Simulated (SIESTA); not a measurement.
Crystal: NbW.

```xyz
2
Lattice="1.6174 -2.2736 0.0000 1.6174 2.2736 0.0000 0.0000 0.0000 4.5985" Properties=species:S:1:pos:R:3 pbc="T T T"
W     1.6174    0.0000    2.2992
Nb    0.0000    0.0000    0.0000
```

The cell comes from a database or a generator and needn't be the stable form of this composition.

Base run:

- Program: SIESTA 5.4.2
- Functional: PBEsol
- Potentials or basis: PseudoDojo 0.4 standard (PBEsol files, fully relativistic)
- Basis: DZP (energy shift 0.003 Ry; two zetas on semicore shells)
- Grid cutoff: 800 Ry
- Energy shift: 0.003 Ry
- k mesh: 8 × 8 × 4
- Occupations: fermi-dirac, width 0.05 eV
- Spin: non-collinear spin, zero start, spin-orbit coupling
- Starting moments: [[0.0, 0.0, 0.0], [0.0, 0.0, 0.0]] μB

Its results: band gap on the k mesh none (metal or under the smearing width); pressure -5.2 GPa.

**Question.** The run is repeated on the same cell with these changes: potentials or basis from PseudoDojo 0.4 standard (PBEsol files, fully relativistic) to PseudoDojo 0.4 standard (PBEsol files); spin from non-collinear spin, zero start, spin-orbit coupling to no spin polarisation. What comes out?

**Answer.** Band gap on the k mesh none (metal or under the smearing width); pressure -3.9 GPa.

Caveats: short orbitals over semicore shells can move pressures by several GPa; the basis of atomic orbitals isn't converged, which shifts pressures, moduli and gaps; spin-orbit coupling is left out, which moves the levels of the heavy elements (some runs).

Wall time of the runs with 2 atoms in the input: PBEsol band structure, 65 s; PBEsol band structure with spin-orbit coupling, 2.9 min. They ran on one thread of Intel Xeon 6975P-C (Granite Rapids). Launch command of the longer: `siesta NbW.fdf > NbW.out 2>&1`. This isn't a like-for-like benchmark. The hosts were shared with other jobs, which can slow a run.
